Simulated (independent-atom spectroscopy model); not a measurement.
Model calculation of the refractive index n = 1 − δ + i β from Henke atomic scattering factors, independent atoms; the tables cover 30 eV to 30 keV.

The intended calculation: HfSiPd, density 10.797 g/cm³, photon energy 9251.7 eV.

**Question.** This was typed. What does the program do?

```yaml
formula: HfSiPd
density: -10.797   # g/cm3
photon_energy: 9251.7   # eV
```

**Answer.** It refuses the input: density must be positive. The density has a minus sign. The sound input gives δ = 2.051e-05 and β = 1.266e-06.
